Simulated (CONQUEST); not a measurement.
BaF2:

```
Ba F
1.0
     4.45539    0.00000    0.00000
     0.00000    6.21667    0.00000
     0.00000    0.00000    7.71696
Ba F
4 8
Direct
  0.00000 0.75000 0.33333
  0.50000 0.75000 0.83333
  0.00000 0.25000 0.66667
  0.50000 0.25000 0.16667
  0.00000 0.75000 0.66667
  0.50000 0.75000 0.16667
  0.00000 0.25000 0.33333
  0.50000 0.25000 0.83333
  0.00000 0.00000 0.00000
  0.50000 0.00000 0.50000
  0.00000 0.50000 0.00000
  0.50000 0.50000 0.50000
```

The cell comes from a database or a generator and needn't be the stable form of this composition.

* Program: CONQUEST 1.3
* Task: single point
* Functional: PBEsol
* Potentials or basis: PseudoDojo NC PBEsol, DZP, grid cutoff 150 Ha
* k mesh: 6 × 5 × 4
* Occupations: fermi-dirac, width 0.05 eV
* Spin: no spin polarisation

On this cell: pressure -4.6 GPa; largest force 0.009 eV/Å; band gap on the k mesh 5.57 eV.

The same run follows on a disturbed copy (atoms moved at random, drawn with an rms of 0.05 Å):

```xyz
12
Lattice="4.4554 0.0000 0.0000 0.0000 6.2167 0.0000 0.0000 0.0000 7.7170" Properties=species:S:1:pos:R:3 pbc="T T T"
Ba    0.0510    4.6203    2.5571
Ba    2.2787    4.6203    6.4156
Ba    0.0287    1.6017    5.1518
Ba    2.2564    1.6017    1.2933
F     0.0111    4.6341    5.1463
F     2.2388    4.6341    1.2878
F     0.0174    1.5613    2.5481
F     2.2451    1.5613    6.4066
F     0.0175    6.2014    7.7020
F     2.2452    6.2014    3.8435
F     2.2133    3.1064    3.8825
F     4.4410    3.1064    0.0240
```

Q: What changes?

A: The energy moves by +2.8 meV/atom; pressure -4.6 GPa; largest force 0.320 eV/Å; band gap on the k mesh 5.57 eV.

Forces in eV/Å, atoms in the order of the input:
```
Ba  -0.165  0.263  0.075
Ba  -0.165  0.263  0.075
Ba  -0.022 -0.241 -0.134
Ba  -0.022 -0.241 -0.134
F    0.168 -0.094 -0.080
F    0.168 -0.094 -0.080
F    0.046  0.077  0.171
F    0.046  0.077  0.171
F   -0.008  0.031 -0.011
F   -0.008  0.031 -0.011
F    0.004 -0.022 -0.033
F    0.004 -0.022 -0.033
```

Stress tensor (GPa, compression positive):
```
-4.36 -0.02 -0.33
-0.02 -4.11  0.00
-0.33  0.00 -5.22
```

The forces don't sum to zero, so they hold noise of the program's grid.

Caveats: the box holds several primitive cells, so bands are folded and the points are those of the box's own zone; spin-orbit coupling is left out, which moves the levels of the heavy elements; an odd mesh through Γ misses points on the zone boundary, where band edges often lie; the basis of atomic orbitals isn't converged, which shifts pressures, moduli and gaps.

Of two timed runs behind this (PBEsol single point), the shorter needed 6.9 min of wall time and the longer 7.2 min, on one thread of Intel Xeon Platinum 8259CL (Skylake/Cascade Lake). Launch command: `OMP_NUM_THREADS=1 Conquest`. The hosts were shared with other jobs.
